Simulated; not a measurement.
# HF: tests of the settings

One table from this session's results is given with a row withheld; the runs are named, their logs left out.

Method: DFT r2SCAN, scalar-relativistic, plane waves, PAW.

**The structure to begin with**

The structure is orthorhombic, space group Cmc2_1 (No. 36). Conventional cell: a = 3.338 Å, b = 4.464 Å, c = 5.181 Å, α = 90.00°, β = 90.00°, γ = 90.00°. Around H (site symmetry m) lie 1 F at 0.95 Å. F (site symmetry m) is surrounded by 1 H at 0.95 Å.

Coordinates:

```cif
data_structure
_symmetry_space_group_name_H-M 'Cmc2_1'
_symmetry_Int_Tables_number 36
_cell_length_a 3.3375
_cell_length_b 4.4640
_cell_length_c 5.1810
_cell_angle_alpha 90.000
_cell_angle_beta 90.000
_cell_angle_gamma 90.000
_cell_volume 77.19
loop_
_atom_site_label
_atom_site_type_symbol
_atom_site_symmetry_multiplicity
_atom_site_Wyckoff_symbol
_atom_site_fract_x
_atom_site_fract_y
_atom_site_fract_z
_atom_site_occupancy
H1 H 4 a 0.50000 0.05223 0.54424 1
F1 F 4 a 0.50000 0.24691 0.61776 1
```

Source of the structure: the Materials Project (structure only). It is taken as it stands there.

The first run:

input.yaml reads:

```yaml
crystal:
  lattice:
    - [1.66877, -2.231992, 0.0]
    - [1.66877, 2.231992, 0.0]
    - [0.0, 0.0, 5.18096]
  atoms:
    - { symbol: H, position: [0.552231, 0.447769, 0.455764] }
    - { symbol: H, position: [0.447769, 0.552231, 0.955764] }
    - { symbol: F, position: [0.746914, 0.253086, 0.382236] }
    - { symbol: F, position: [0.253086, 0.746914, 0.882236] }
basis:
  ecutwfc: 500
kpoints:
  mp_grid: { grid: [6, 6, 4] }
hamiltonian:
  xc: r2scan
scf:
  occupations: { method: gaussian, width: 0.1 }
output:
  forces: true
  stress: true
  eigenvalues: true
```

Among the steps run: Probe: one point at the start; The base run; K-point mesh: 1×1×1; K-point mesh set to 2×2×2; K-point mesh set to 4×4×2; K-point mesh: 6×6×4; K-point mesh: 8×8×4; K-point mesh: 10×10×6; K-point mesh set to 12×12×6; K-point mesh: 12×12×8.

One table of the session follows, with a row left open; its other results are not shown here.

It belongs to the step «What the k-point mesh changes». 

```
   mesh  ΔE (meV/atom)  pressure (GPa)  largest change of a force component (eV/Å)  gap on the mesh (eV)
  1×1×1              ?               ?                                           ?                     ?
  2×2×2           63.3           -0.86                                       0.270                 7.561
  4×4×2           0.33           -3.06                                       0.003                 7.626
  6×6×4           0.00           -3.08                                       0.000                 7.627
  8×8×4           0.00           -3.08                                       0.000                 7.627
  8×8×6           0.00           -3.08                                       0.000                 7.627
10×10×6           0.00           -3.08                                       0.000                 7.627
12×12×6           0.00           -3.08                                       0.000                 7.627
12×12×8           0.00           -3.08                                       0.000                 7.627
```

**Question.** Estimate the row for 1×1×1.

As computed: ΔE (meV/atom): 1124; pressure (GPa): 21.66; largest change of a force component (eV/Å): 2.191; gap on the mesh (eV): 7.135. In the column «ΔE (meV/atom)» it is the highest.

To keep in mind: Energies are per atom, extrapolated to zero smearing, and count from the base run (8×8×6 mesh through Γ, Gaussian smearing of 0.02 eV). The listed cell is far from this method's equilibrium (-3.1 GPa, forces up to 0.75 eV/Å), so its values are not those of the relaxed crystal.

Timing: 13 of the runs behind this (r2SCAN single point; inputs of 4 atoms) took 0.93 to 8.9 s of wall time each (median 2.2 s), on 2 threads (processor not recorded). The program was a development build.
